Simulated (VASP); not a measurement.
# TaN (P6_3/mmc) in VASP: further runs, part 2 of 2

VASP 6.6.1. The steps go on from the part before.

## Step 4: Single point, r2SCAN+U, collinear spin, antiferromagnetic start

Input file INCAR:

```
SYSTEM = TaN
PREC     = Accurate       ! precision mode
ENCUT    = 520            ! plane-wave cutoff, eV
EDIFF    = 1E-6           ! SCF threshold, eV
ISMEAR   = 0              ! smearing method
SIGMA    = 0.05           ! smearing width, eV
LREAL    = .FALSE.        ! projectors in reciprocal space
LASPH    = .TRUE.         ! aspherical terms in the spheres
NELM     = 60             ! most SCF steps
ALGO     = Normal         ! electronic algorithm
ISIF     = 2              ! what is computed and relaxed
LWAVE    = .FALSE.        ! write WAVECAR
LCHARG   = .FALSE.        ! write CHGCAR
ISPIN    = 2              ! spin polarisation
MAGMOM   = 0.5 -0.5 0 0   ! initial moments
LORBIT   = 11             ! projections on sites
LMAXMIX  = 4              ! l up to which the mixer works
LDAU     = .TRUE.         ! DFT+U
LDAUTYPE = 2            
LDAUL    = 2 -1           ! shell
LDAUU    = 8 0            ! U, eV
LDAUJ    = 0 0          
LDAUPRINT= 1            
METAGGA  = R2SCAN         ! meta-GGA
LMIXTAU  = .TRUE.
```

Input file KPOINTS:

```
Automatic mesh
0
G
  7 7 4
  0 0 0
```

Input file POSCAR:

```
TaN
1.0
    3.0480018400      0.0000000000      0.0000000000
   -1.5240009200      2.6396470300      0.0000000000
    0.0000000000      0.0000000000      4.9179997800
Ta N
2 2
Direct
    0.0000000000      0.0000000000      0.0000000000
    0.0000000000      0.0000000000      0.5000000000
    0.3333333333      0.6666666667      0.2500000000
    0.6666666667      0.3333333333      0.7500000000
```

Potentials or basis: VASP PAW PBE potentials, release 64 (Ta_pv, N).

Launch:

```console
> cat potpaw_PBE.64/Ta_pv/POTCAR potpaw_PBE.64/N/POTCAR > POTCAR
> mpirun -np 1 vasp_std > vasp.out
```

OUTCAR:

```text
SYSTEM = TaN
   PREC = Accurate
   ENCUT = 520
   EDIFF = 1E-6
   ISMEAR = 0
   LREAL = .FALSE.
   LASPH = .TRUE.
   NELM = 60
   ISIF = 2
   ISPIN = 2
   LORBIT = 11
   METAGGA = R2SCAN

 ion  position               nearest neighbor table
   1  0.000  0.000  0.000-   3 2.15   4 2.15   4 2.15   3 2.15   4 2.15   3 2.15   2 2.46   2 2.46

   2  0.000  0.000  0.500-   3 2.15   4 2.15   4 2.15   3 2.15   4 2.15   3 2.15   1 2.46   1 2.46

   3  0.333  0.667  0.250-   1 2.15   2 2.15   1 2.15   2 2.15   1 2.15   2 2.15
   4  0.667  0.333  0.750-   1 2.15   2 2.15   1 2.15   2 2.15   1 2.15   2 2.15

  LATTYP: Found a hexagonal cell.
 ALAT       =     3.0480018400
 C/A-ratio  =     1.6135160142

  Lattice vectors:

 A1 = (   3.0480018400,   0.0000000000,   0.0000000000)
 A2 = (  -1.5240009200,   2.6396470300,   0.0000000000)
 A3 = (   0.0000000000,   0.0000000000,   4.9179997800)

Analysis of symmetry for initial positions (statically):
=====================================================================
 Subroutine PRICEL returns:
 Original cell was already a primitive cell.

 Routine SETGRP: Setting up the symmetry group for a
 hexagonal supercell.

 Subroutine GETGRP returns: Found 24 space group operations
 (whereof 12 operations were pure point group operations)
 out of a pool of 24 trial point group operations.

The static configuration has the point symmetry D_3d.
 The point group associated with its full space group is D_6h.

Analysis of symmetry for dynamics (positions and initial velocities):
=====================================================================
 Subroutine PRICEL returns:
 Original cell was already a primitive cell.

 Routine SETGRP: Setting up the symmetry group for a
 hexagonal supercell.

 Subroutine GETGRP returns: Found 24 space group operations
 (whereof 12 operations were pure point group operations)
 out of a pool of 24 trial point group operations.

The dynamic configuration has the point symmetry D_3d.
 The point group associated with its full space group is D_6h.

Analysis of structural, dynamic, and magnetic symmetry:
=====================================================================
 Subroutine PRICEL returns:
 Original cell was already a primitive cell.

 Routine SETGRP: Setting up the symmetry group for a
 hexagonal supercell.

 Subroutine GETGRP returns: Found 24 space group operations
 (whereof 12 operations were pure point group operations)
 out of a pool of 24 trial point group operations.

The overall configuration has the point symmetry D_3d.
 The point group associated with its full space group is D_6h.

 Subroutine INISYM returns: Found 24 space group operations
 (whereof 12 operations are pure point group operations),
 and found     1 'primitive' translations

----------------------------------------------------------------------------------------

[... 186 lines left out ...]

  0.2091  0.0000  0.0000 -0.0233 -0.0000
  0.0000  0.2413 -0.0000  0.0000 -0.0233
  0.0000 -0.0000  0.4487 -0.0000  0.0000
 -0.0233  0.0000 -0.0000  0.2413 -0.0000
 -0.0000 -0.0233  0.0000 -0.0000  0.2091

 occupancies and eigenvectors

  o =  0.1708  v =  0.9671 -0.0000 -0.0000 -0.2545  0.0000  0.0000  0.0000  0.0000  0.0000  0.0000      0.0000  0.0000  0.0000  0.0000  0.0000  0.0000  0.0000  0.0000  0.0000  0.0000
  o =  0.1708  v = -0.0000 -0.2545 -0.0000  0.0000  0.9671  0.0000  0.0000  0.0000  0.0000  0.0000      0.0000  0.0000  0.0000  0.0000  0.0000  0.0000  0.0000  0.0000  0.0000  0.0000
  o =  0.1968  v =  0.0000  0.0000  0.0000  0.0000  0.0000  0.8855  0.0000 -0.0000  0.4646  0.0000      0.0000  0.0000  0.0000  0.0000  0.0000  0.0000  0.0000  0.0000  0.0000  0.0000
  o =  0.1968  v =  0.0000  0.0000  0.0000  0.0000  0.0000 -0.0000  0.4646 -0.0000 -0.0000  0.8855      0.0000  0.0000  0.0000  0.0000  0.0000  0.0000  0.0000  0.0000  0.0000  0.0000
  o =  0.2165  v = -0.2545  0.0000 -0.0000 -0.9671  0.0000  0.0000  0.0000  0.0000  0.0000  0.0000      0.0000  0.0000  0.0000  0.0000  0.0000  0.0000  0.0000  0.0000  0.0000  0.0000
  o =  0.2165  v = -0.0000 -0.9671  0.0000 -0.0000 -0.2545  0.0000  0.0000  0.0000  0.0000  0.0000      0.0000  0.0000  0.0000  0.0000  0.0000  0.0000  0.0000  0.0000  0.0000  0.0000
  o =  0.2536  v =  0.0000  0.0000  0.0000  0.0000  0.0000  0.4646  0.0000  0.0000 -0.8855 -0.0000      0.0000  0.0000  0.0000  0.0000  0.0000  0.0000  0.0000  0.0000  0.0000  0.0000
  o =  0.2536  v =  0.0000  0.0000  0.0000  0.0000  0.0000 -0.0000  0.8855  0.0000  0.0000 -0.4646      0.0000  0.0000  0.0000  0.0000  0.0000  0.0000  0.0000  0.0000  0.0000  0.0000
  o =  0.4258  v =  0.0000  0.0000  1.0000 -0.0000  0.0000  0.0000  0.0000  0.0000  0.0000  0.0000      0.0000  0.0000  0.0000  0.0000  0.0000  0.0000  0.0000  0.0000  0.0000  0.0000
  o =  0.4487  v =  0.0000  0.0000  0.0000  0.0000  0.0000  0.0000 -0.0000  1.0000  0.0000  0.0000      0.0000  0.0000  0.0000  0.0000  0.0000  0.0000  0.0000  0.0000  0.0000  0.0000

 number of electron      32.0000003 magnetization       0.0000000

 Free energy of the ion-electron system (eV)
  ---------------------------------------------------
  ext. energy  EPLUGINS =         0.00000000
  ---------------------------------------------------
  free energy    TOTEN  =      -101.84839613 eV

  energy without entropy =     -101.84740663  energy(sigma->0) =     -101.84790138

 E-fermi :  11.1420     XC(G=0): -14.7897

 val. band max:       11.0923666268   @ k =   0.0000   0.0000   0.0000
 cond. band min:      11.1865972430   @ k =   0.4286   0.1429   0.2500
 fundamental gap:      0.0942306162
 Fermi energy:        11.1419574307

 spin component 1

 k-point     1 :       0.0000    0.0000    0.0000
  band No.  band energies     occupation
      1     -28.9718      1.00000
      2     -27.2737      1.00000
      3     -27.2737      1.00000
      4     -26.8827      1.00000
      5     -26.8827      1.00000
      6     -25.8750      1.00000
[... 528 lines left out ...]
      6     -27.3033      1.00000
[... 12 lines left out ...]
     19      13.9564      0.00000
     20      14.3107      0.00000
 Fermi energy:        11.1419574307

 spin component 2

 k-point     1 :       0.0000    0.0000    0.0000
  band No.  band energies     occupation
      1     -28.9718      1.00000
      2     -27.2737      1.00000
      3     -27.2737      1.00000
      4     -26.8827      1.00000
      5     -26.8827      1.00000
      6     -25.8750      1.00000
[... 541 lines left out ...]
     19      13.9564      0.00000
     20      14.3107      0.00000

------------------------ aborting loop because EDIFF is reached ----------------------------------------

  FORCE on cell =-STRESS in cart. coord.  units (eV):
  Direction    XX          YY          ZZ          XY          YZ          ZX
  --------------------------------------------------------------------------------------
  -------------------------------------------------------------------------------------
  Total       15.2701202     15.2701203     35.9596899      0.0000000      0.0000000      0.0000000
  in kB      618.3059870    618.3059897   1456.0521603      0.0000000      0.0000000      0.0000000
  external PRESSURE =     897.5547123 kB  Pullay stress =       0.0000000 kB

 VOLUME and BASIS-vectors are now :
 -----------------------------------------------------------------------------
  energy-cutoff  :      520.00
  volume of cell :       39.57
      direct lattice vectors                 reciprocal lattice vectors
     3.048001840  0.000000000  0.000000000     0.328083791  0.189419265  0.000000000
    -1.524000920  2.639647030  0.000000000     0.000000000  0.378838530  0.000000000
     0.000000000  0.000000000  4.917999780     0.000000000  0.000000000  0.203334698

 POSITION                                       TOTAL-FORCE (eV/Angst)
 -----------------------------------------------------------------------------------
      0.00000      0.00000      0.00000         0.000000      0.000000      0.000000
      0.00000      0.00000      2.45900        -0.000000      0.000000      0.000000
     -0.00000      1.75976      1.22950        -0.000000      0.000000      0.000000
      1.52400      0.87988      3.68850         0.000000     -0.000000      0.000000
 -----------------------------------------------------------------------------------
    total drift:                               -0.000000      0.000000      0.000000

  FREE ENERGIE OF THE ION-ELECTRON SYSTEM (eV)
  ---------------------------------------------------
  free  energy   TOTEN  =      -101.8483961296 eV

  energy  without entropy=     -101.8474066317  energy(sigma->0) =     -101.84790138

 total charge

# of ion       s       p       d       tot
------------------------------------------
    1        0.356   6.324   2.496   9.176
    2        0.356   6.324   2.496   9.176
    3        1.252   2.669   0.000   3.921
    4        1.252   2.669   0.000   3.921
--------------------------------------------------
tot          3.217  17.985   4.992  26.194

 magnetization (x)

# of ion       s       p       d       tot
------------------------------------------
    1        0.001  -0.000   0.147   0.147
    2       -0.001   0.000  -0.147  -0.147
    3        0.000   0.000   0.000   0.000
    4        0.000   0.000   0.000   0.000
--------------------------------------------------
tot          0.000   0.000   0.000   0.000
```

It took 7.9 min on 1 thread of AMD EPYC 7R43 (Zen 3), shared host; peak memory 0.16 GiB.

Results:

```yaml
Free_energy: -101.8484 eV
Pressure: 89.8 GPa
Band_gap_on_the_k_mesh: none (metal or under the smearing width)
Net_moment: 0.00 μB per cell
Site_moments: Ta +0.15, -0.15; N +0.00 μB
Valence_electrons_inside_the_program's_atomic_spheres: Ta 9.18; N 3.92
```

Stress tensor (GPa, compression positive):
```
 61.83   0.00   0.00
  0.00  61.83   0.00
  0.00   0.00 145.61
```

Levels at points of the mesh, in eV from the Fermi level:
Spin up:
| k point | band 13 | band 14 | band 15 | band 16 | band 17 | band 18 | band 19 | band 20 |
| --- | --- | --- | --- | --- | --- | --- | --- | --- |
| (0.00, 0.00, 0.00) | -4.69 | -4.69 | -4.68 | -1.49 | -1.49 | -0.05 | -0.05 | 2.20 |
| (0.00, 0.00, 0.50) | -6.98 | -6.98 | -1.14 | -0.94 | 0.08 | 0.08 | 0.75 | 0.75 |
Spin down:
```
           k point  band 14  band 15  band 16  band 17  band 18  band 19
(0.00, 0.00, 0.00)    -4.69    -4.68    -1.49    -1.49    -0.05    -0.05
(0.00, 0.00, 0.50)    -6.98    -1.14    -0.94     0.08     0.08     0.75
```

Eigenvalues of the final occupation matrices:
| site | spin | trace | eigenvalues |
| --- | --- | --- | --- |
| site 1 d | 1 | 1.35 | 0.20 0.20 0.25 0.25 0.45 |
| site 1 d | 2 | 1.20 | 0.17 0.17 0.22 0.22 0.43 |
| site 2 d | 1 | 1.20 | 0.17 0.17 0.22 0.22 0.43 |
| site 2 d | 2 | 1.35 | 0.20 0.20 0.25 0.25 0.45 |

Caveat: the pressure on the cell as given is tens of GPa; the PAW data sets were made with another functional, which shifts forces and pressure a little. The state reached can hang on the start; a lower one may exist.

## Step 5: Single point, r2SCAN+U, collinear spin, ferrimagnetic start

Input file INCAR:

```
PREC = Accurate
ENCUT = 520
EDIFF = 1E-6
ISMEAR = 0
SIGMA = 0.05
LREAL = F
LASPH = T
NELM = 60
ALGO = Normal
ISIF = 2
LWAVE = F
LCHARG = F
ISPIN = 2
MAGMOM = 0.5 -0.25 0 0
LORBIT = 11
LMAXMIX = 4
LDAU = T
LDAUTYPE = 2
LDAUL = 2 -1
LDAUU = 8 0
LDAUJ = 0 0
LDAUPRINT = 1
METAGGA = R2SCAN
LMIXTAU = T
```

Input file KPOINTS:

```
Automatic mesh
0
Gamma
  7 7 4
```

POSCAR is that of step 4.

Launch:

```console
> cat potpaw_PBE.64/Ta_pv/POTCAR potpaw_PBE.64/N/POTCAR > POTCAR
> mpirun -np 1 vasp_std > vasp.out
```

It took 12 min on 1 thread of AMD EPYC 7R43 (Zen 3), shared host; peak memory 0.16 GiB.

The run converged. Its results:

```yaml
Free_energy: -101.8483 eV
Pressure: 89.8 GPa
Largest_force: 0.016 eV/Å
Band_gap_on_the_k_mesh: none (metal or under the smearing width)
Net_moment: 0.02 μB per cell
Site_moments: Ta +0.14, -0.14; N -0.00 μB
Valence_electrons_inside_the_program's_atomic_spheres: Ta 9.18; N 3.92
```

Forces on the atoms (eV/Å):
```
Ta   0.000  0.000  0.000
Ta   0.000  0.000  0.000
N    0.000  0.000  0.016
N    0.000  0.000 -0.016
```

Stress tensor (GPa, compression positive):
```
 61.84   0.00   0.00
  0.00  61.84   0.00
  0.00   0.00 145.64
```

Levels at points of the mesh, in eV from the Fermi level:
Spin up:
```tsv
k point	band 13	band 14	band 15	band 16	band 17	band 18	band 19	band 20
(0.00, 0.00, 0.00)	-4.69	-4.69	-4.68	-1.50	-1.50	-0.06	-0.06	2.20
(0.00, 0.00, 0.50)	-6.98	-6.98	-1.12	-0.96	0.08	0.08	0.73	0.73
```
Spin down:
| k point | band 13 | band 14 | band 15 | band 16 | band 17 | band 18 | band 19 | band 20 |
| --- | --- | --- | --- | --- | --- | --- | --- | --- |
| (0.00, 0.00, 0.00) | -4.69 | -4.69 | -4.68 | -1.47 | -1.47 | -0.04 | -0.04 | 2.21 |
| (0.00, 0.00, 0.50) | -6.98 | -6.98 | -1.11 | -0.94 | 0.11 | 0.11 | 0.76 | 0.76 |

Eigenvalues of the final occupation matrices:
```tsv
site	spin	trace	eigenvalues
site 1 d	1	1.35	0.20 0.20 0.25 0.25 0.45
site 1 d	2	1.20	0.17 0.17 0.22 0.22 0.43
site 2 d	1	1.21	0.17 0.17 0.22 0.22 0.43
site 2 d	2	1.34	0.20 0.20 0.25 0.25 0.45
```

Caveat: the pressure on the cell as given is tens of GPa; the PAW data sets were made with another functional, which shifts forces and pressure a little.

## Step 6: Summary

| spin | U | fixed moment (μB) | further INCAR settings | gap on the mesh (eV) | pressure (GPa) | moment (μB) |
| --- | --- | --- | --- | --- | --- | --- |
| collinear, ferromagnetic start | Ta d U = 6 eV | 0 | ALGO = Normal; EDIFF = 1e-07 | - | 80.5 | 0.00 |
| collinear, ferromagnetic start | Ta d U = 8 eV | - | ALGO = Normal; EDIFF = 1e-07 | none | 89.3 | 0.06 |
| collinear, antiferromagnetic start | Ta d U = 8 eV | - | ALGO = Normal; EDIFF = 1e-06 | none | 89.8 | 0.00 |
| collinear, ferrimagnetic start | Ta d U = 8 eV | - | ALGO = Normal; EDIFF = 1e-06 | none | 89.8 | 0.02 |

Alike in all rows: task single point; level r2SCAN+U; potentials or basis VASP PAW PBE potentials, release 64 (Ta_pv, N); cell as given; k mesh 7 × 7 × 4; cutoff (eV) 520; smearing gaussian 0.05 eV.

Every run on the cell as given and a fine mesh finds a metal.

Caveats: the pressure on the cell as given is tens of GPa; the PAW data sets were made with another functional, which shifts forces and pressure a little; the total moment is fixed, so each spin has its own Fermi level (some runs).

Total energies depend on the potentials used, so only differences within one code and one set of settings carry meaning.
